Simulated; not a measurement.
## CaF2 (Fluorite): the effect of functional

The system is CaF2 (Fluorite).

```
Ca F
1.0
     0.00000    2.69409    2.69409
     2.69409    0.00000    2.69409
     2.69409    2.69409    0.00000
Ca F
1 2
Direct
  0.00000 0.00000 0.00000
  0.75000 0.75000 0.75000
  0.25000 0.25000 0.25000
```

The cell isn't the ideal one: volume scaled by 0.96.

Alike in all runs:

- Program: an electronic-structure code
- Task: single point
- Potentials or basis: all-electron LAPW, scalar-relativistic
- Cutoff: 246 eV (chosen from the basis error)
- Basis error allowed: 0.002 eV/atom
- k mesh: 8 × 8 × 8
- Occupations: fermi-dirac, width 0.05 eV
- Spin: no spin polarisation

```csv
functional,gap on the mesh (eV),pressure (GPa)
LDA,7.15,-3.2
PBEsol,7.34,1.6
r2SCAN,?,?
```

What does the run with functional r2SCAN give?

gap on the mesh 8.20 eV; pressure 2.7 GPa.

A k mesh can miss the band edges.

Runs at the PBE level aren't shown here.

Wall times with 3 atoms in the input: LDA single point, 2.8 s; PBEsol single point, 3 s; r2SCAN single point, 3.7 s. They ran on 2 threads of Arm Neoverse V2. This isn't a like-for-like benchmark. The hosts were shared, so the times are rough. The program was a development build.
